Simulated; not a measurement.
## PdPtAu: strain energy, fitted

PdPtAu, P3m1, a = 2.786 Å, c = 6.907 Å. The structure is a Materials Project entry; whether it is the stable form wasn't checked. The program: PBEsol, PAW, 420 eV, Γ-centred 18×18×6 mesh on 3 atoms, Gaussian smearing 0.10 eV; no spin polarisation. Series: biaxial strain in the a-b plane, c and atoms relaxed; x is the strain in per cent. y is the free energy over the unstrained cell, V0 = 15.475 Å³/atom.

```
x (%) y (meV/atom)
 -6.0             ?
 -4.0         63.98
 -2.0         14.36
  0.0          0.00
  2.0         11.36
  4.0         40.47
```

Question: Fit y = c2 x² + c3 x³ to the other rows, turn c2 into a modulus, and predict the missing energy.

Answer: Least squares on the rows shown. y = 3.2612 x² − 0.18373 x³. In eV per unit strain² c2 is 32.61; M is the biaxial modulus (E = M V0 ε²): 32.61 × 160.2 / (15.475) = 338 GPa. At x = -6.0 the fit asked for gives 157.09 meV/atom. The run gave 162.40 meV/atom, so the fit is 5.31 meV/atom too low, 3.3 % of the span of the series, against an rms of 0.14 meV/atom on the fitted rows. The row lies outside the fitted range. With a term in x⁴ added, a fit to the same known rows predicts 160.14 meV/atom, which recovers part of the miss; the known rows don't hold the rest.

Spin–orbit coupling is left out, which can shift energies with elements as heavy as these.

Wall-clock times with 3 atoms in the input, where recorded: PBEsol single point, 27 s; PBEsol cell relaxation (5 runs), 83 s to 2 min each. They ran on one thread (processor not recorded). Launch command: `dft run input.yaml --threads 1 --pin off --max-ram 1331MiB --backend cpu --events-out ev --progress --plain --runs-dir out`. The times give a sense of scale, and aren't a controlled comparison. The program was a development build.
